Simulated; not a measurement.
# CrPdO2 (R-3m): equation of state

The task here is to estimate one member of a computed series from the others.

Computed with an electronic-structure code (DFT PBE+U (U_eff = 3.7 eV on Cr 3d), scalar-relativistic, plane waves, PAW, unless a step's input says otherwise).

These runs use a low cutoff (300 eV) and a coarse mesh on purpose, to show what cheap settings give: their numbers aren't properties of the material.

## The starting structure

Symmetry: R-3m, No. 166, trigonal system. Conventional cell: a = 2.981 Å, b = 2.981 Å, c = 18.082 Å, α = 90.00°, β = 90.00°, γ = 120.00°. Cr (site symmetry -3m) has 6 O at 1.99 Å as nearest neighbours. Around Pd (site symmetry -3m) lie 2 O at 2.01 Å. O (site symmetry 3m) has 3 Cr at 1.99 Å and 1 Pd at 2.01 Å as nearest neighbours.

As a file:

```cif
data_structure
_symmetry_space_group_name_H-M 'P 1'
_symmetry_Int_Tables_number 1
_cell_length_a 12.1772
_cell_length_b 12.1772
_cell_length_c 12.1772
_cell_angle_alpha 14.061
_cell_angle_beta 14.061
_cell_angle_gamma 14.061
_cell_volume 92.77
loop_
_atom_site_label
_atom_site_type_symbol
_atom_site_fract_x
_atom_site_fract_y
_atom_site_fract_z
_atom_site_occupancy
Cr1 Cr 0.25000 0.25000 0.25000 1
Pd1 Pd 0.00000 0.00000 0.00000 1
O1 O 0.44435 0.44435 0.44435 1
O2 O 0.05565 0.05565 0.05565 1
Cr2 Cr 0.75000 0.75000 0.75000 1
Pd2 Pd 0.50000 0.50000 0.50000 1
O3 O 0.94435 0.94435 0.94435 1
O4 O 0.55565 0.55565 0.55565 1
```

An earlier run at PBE+U (U_eff = 3.7 eV on Cr 3d) left this cell at 11.596 Å³/atom and 0.00 GPa (6×6×6 mesh). The large moments point both ways and cancel.

Volume factors to run: 0.980, 1.020, 0.960, 1.040.

Set-up of the first run:

Input file input.yaml:

```yaml
crystal:
  lattice:
    - [1.4804701827, -0.8547498585, 11.9740865554]
    - [0.0, 1.7094997171, 11.9740865554]
    - [-1.4804701827, -0.8547498585, 11.9740865554]
  atoms:
    - { symbol: Cr, position: [0.2500017678, 0.2500017678, 0.2500017678], spin: 2.74 }
    - { symbol: Pd, position: [-6.9e-07, -6.9e-07, -6.9e-07], spin: 0.05 }
    - { symbol: O, position: [0.4443478246, 0.4443478246, 0.4443478246] }
    - { symbol: O, position: [0.0556511522, 0.0556511522, 0.0556511522] }
    - { symbol: Cr, position: [0.7500017199, 0.7500017199, 0.7500017199], spin: -2.74 }
    - { symbol: Pd, position: [0.4999993107, 0.4999993107, 0.4999993107], spin: -0.05 }
    - { symbol: O, position: [0.9443477933, 0.9443477933, 0.9443477933] }
    - { symbol: O, position: [0.5556511214, 0.5556511214, 0.5556511214] }
basis:
  ecutwfc: 300
  ecutrho_ratio: 4
kpoints:
  mp_grid: { grid: [6, 6, 6] }
hamiltonian:
  xc: pbe
  hubbard:
    sites:
      - { species: Cr, l: d, u_eff: 3.7, starting_ns: start.occupation_matrices }
    ns_hold: { iters: 6 }
scf:
  occupations: { method: gaussian, width: 0.05 }
  lower_state_search: "off"
output:
  forces: true
  stress: true
  eigenvalues: true
  populations: true
magnetization:
  spin_polarized: true
relax:
  f_tol: 0.01
  max_steps: 40
  cell: { stress_tol: 0.1, fix: [volume] }
```

start.occupation_matrices holds the open shells' occupation matrices from the neighbouring geometry.

Launch:

```sh
$ dft run input.yaml --threads 2 --pin off --max-ram 5120MiB --backend cpu --events-out ev --progress --plain --runs-dir out
```

Steps of the session up to this table: At 0.980 of the relaxed volume; Scaling the volume by 1.020; Scaling the volume by 0.960; Scaling the volume by 1.040.

One table of the session follows, with a row left open; its other results are not shown here.

It belongs to the step «The fit». 

```
volume (Å³/atom)  energy (meV/atom)  pressure (GPa)  moment of atom 1 (μB)
          11.132              11.64            6.96                   2.45
          11.364               4.63            3.31                   2.47
          11.596               0.00            0.00                   2.49
          11.828                  ?               ?                      ?
          12.060               8.88           -5.79                   2.53
```

Estimate the missing values for volume (Å³/atom) = 11.828.

Worked estimate for «energy (meV/atom)». A straight line through the neighbours (11.596, 0.00) and (12.060, 8.88) gives 0.00 + (8.88 − 0.00) × (11.828 − 11.596) / (12.060 − 11.596) = 4.44; a parabola fitted to 3 rows on both sides gives 1.42.

The run gave: energy (meV/atom): 1.28; pressure (GPa): -3.19; moment of atom 1 (μB): 2.51. In «energy (meV/atom)» the line misses by +3.16 and the parabola by +0.14.

To keep in mind: Warnings in the runs' records: filled band counts differ across k points, cutoff below recommended, anti translation declined, saved state not lowest.

Timing: 5 of the runs behind this (inputs of 8 atoms) took 1.8 to 3.5 min of wall time each (median 2.5 min), on 2 threads of Arm Neoverse V2. The hosts were shared, so the times are rough. The program was a development build.
